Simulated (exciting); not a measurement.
A run of exciting sodium:

run_exciting.py

```python
import subprocess
import xml.etree.ElementTree as ET
from ase.io import read
from ase.units import Bohr

atoms = read("CuPd.cif")
rmt = {'Pd': 2.3, 'Cu': 2.0}  # bohr
tasks = """
<groundstate do="fromscratch" ngridk="6 6 6" rgkmax="8" gmaxvr="14" lmaxapw="10" lmaxmat="10" lmaxvr="8" xctype="LDA_PW" stype="Gaussian" swidth="0.00499791" nempty="54" ValenceRelativity="iora*" epsengy="1e-05" epspot="1e-05" maxscl="60" outputlevel="normal">
  <spin spinorb="true"/>
</groundstate>
<properties>
  <bandstructure>
    <plot1d>
      <path steps="120">
        <point coord="0 0 0" label="G"/>
        <point coord="0.5 0 0" label="L"/>
        <point coord="0.5 0.1895745457 -0.1895745457" label="B1" breakafter="true"/>
        <point coord="0.8104254543 0.5 0.1895745457" label="B"/>
        <point coord="0.5 0.5 0.5" label="Z"/>
        <point coord="0 0 0" label="G"/>
        <point coord="0.3447872728 0 -0.3447872728" label="X" breakafter="true"/>
        <point coord="0.6552127272 0.3447872728 0" label="Q"/>
        <point coord="0.5 0.5 0" label="F"/>
        <point coord="0.6552127272 0.6552127272 0.1895745457" label="P1"/>
        <point coord="0.5 0.5 0.5" label="Z" breakafter="true"/>
        <point coord="0.5 0 0" label="L"/>
        <point coord="0.8104254543 0.3447872728 0.3447872728" label="P"/>
      </path>
    </plot1d>
  </bandstructure>
  <dos nwdos="300" winddos="-0.6 0.5" inttype="tetra" ngrdos="100" nsmdos="2" lmirep="true"/>
</properties>
"""

root = ET.Element("input")
ET.SubElement(root, "title").text = "CuPd"
structure = ET.SubElement(root, "structure", speciespath="./", tshift="false")
crystal = ET.SubElement(structure, "crystal", scale="1.0")
for vector in atoms.cell / Bohr:
    ET.SubElement(crystal, "basevect").text = " ".join(f"{x:.12f}" for x in vector)
symbols = atoms.get_chemical_symbols()
for element in dict.fromkeys(symbols):
    species = ET.SubElement(structure, "species", speciesfile=element + ".xml", rmt=str(rmt[element]))
    for symbol, position in zip(symbols, atoms.get_scaled_positions(wrap=False)):
        if symbol == element:
            ET.SubElement(species, "atom", coord=" ".join(f"{x:.12f}" for x in position))
root.extend(ET.fromstring("<tasks>" + tasks + "</tasks>"))
ET.indent(root)
ET.ElementTree(root).write("input.xml")
subprocess.run(["exciting_smp"], check=True)
```

The input CuPd.cif:

```cif
data_CuPd
_cell_length_a 4.71414702
_cell_length_b 4.71414702
_cell_length_c 4.71414702
_cell_angle_alpha 35.04089484
_cell_angle_beta 35.04089484
_cell_angle_gamma 35.04089484
_space_group_name_H-M_alt 'P1'
_space_group_name_Hall 'P 1'
_space_group_IT_number 1
loop_
_space_group_symop_operation_xyz
'x,y,z'
loop_
_atom_site_label
_atom_site_type_symbol
_atom_site_symmetry_multiplicity
_atom_site_Wyckoff_symbol
_atom_site_fract_x
_atom_site_fract_y
_atom_site_fract_z
_atom_site_occupancy
Pd1 Pd 1 a 0.5000000000 0.5000000000 0.5000000000 1
Cu1 Cu 1 a 0.0000000000 0.0000000000 0.0000000000 1
```

Potentials or basis: all-electron LAPW+lo, shipped species files, valence relativity iora*.

Launch:

```sh
$ OMP_NUM_THREADS=1 python run_exciting.py
```

Hardware: 1 thread of Arm Neoverse V1, on a shared host.

**Question.** Estimate the wall time of this run.

**Answer.** Wall time 7 min on 1 thread of Arm Neoverse V1, with other jobs on the host, peak memory 0.18 GiB. Counts: scf iterations 18, plane waves 235.
